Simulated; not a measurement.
Crystal: YbMg2Bi2.

```xyz
5
Lattice="4.7258 0.0000 0.0000 -2.3629 4.0927 0.0000 0.0000 0.0000 7.6453" Properties=species:S:1:pos:R:3 pbc="T T T"
Bi    0.0000    2.7284    5.8013
Bi    2.3629    1.3642    1.8440
Yb    0.0000    0.0000    0.0000
Mg    0.0000    2.7284    2.8226
Mg    2.3629    1.3642    4.8227
```

```yaml
Program: an electronic-structure code
Task: single point
Functional: PBEsol
Potentials_or_basis: built-in PAW
Cutoff: "420 eV (not typed: the program's choice for these potentials)"
k_mesh: 7 × 7 × 4
Occupations: fermi-dirac, width 0.05 eV
Spin: collinear spin, ferromagnetic start
Starting_moments: "[0.0, 0.0, 1.0, 0.0, 0.0] μB"
```

On this cell: pressure -0.5 GPa; largest force 0.224 eV/Å; net moment 0.00 μB per cell; band gap on the k mesh none (metal or under the smearing width).

The same run follows on a disturbed copy (atoms moved at random, drawn with an rms of 0.05 Å):

```
Bi Yb Mg
1.0
     4.72580    0.00000    0.00000
    -2.36290    4.09266    0.00000
     0.00000    0.00000    7.64530
Bi Yb Mg
2 1 2
Direct
  0.32927 0.66608 0.75440
  0.66518 0.34139 0.24337
  0.98662 0.99825 0.00418
  0.33381 0.67369 0.37006
  0.67505 0.34309 0.63061
```

Question: What does the disturbed cell give?

Answer: The energy (extrapolated to zero smearing) moves by +5.2 meV/atom; pressure -0.3 GPa; largest force 0.463 eV/Å; net moment 0.00 μB per cell; band gap on the k mesh none (metal or under the smearing width).

Forces on the atoms (eV/Å):
```
Bi   0.088  0.144  0.431
Bi   0.012 -0.067 -0.304
Yb   0.075  0.055 -0.118
Mg  -0.030  0.012 -0.045
Mg  -0.144 -0.144  0.036
```

Stress tensor (GPa, compression positive):
```
 0.00  0.11  0.05
 0.11 -0.33  0.07
 0.05  0.07 -0.62
```

Caveats: spin-orbit coupling is left out, which moves the levels of the heavy elements; without U or exact exchange the f levels are misplaced, which can shift volumes; the PAW data sets come from PBE, with cores solved anew for the run's functional, which leaves a small shift of forces and pressure; the starting moments weren't kept.

Of two timed runs behind this (PBEsol single point; inputs of 5 atoms), the shorter needed 17 s of wall time and the longer 1.7 min, on 2 threads of Intel Xeon Platinum 8375C (Ice Lake). Launch command: `dft run input.yaml --threads 2 --pin off --max-ram 5632MiB --backend cpu --events-out ev --progress --plain --runs-dir out`. The hosts were shared with other jobs. The program was a development build.
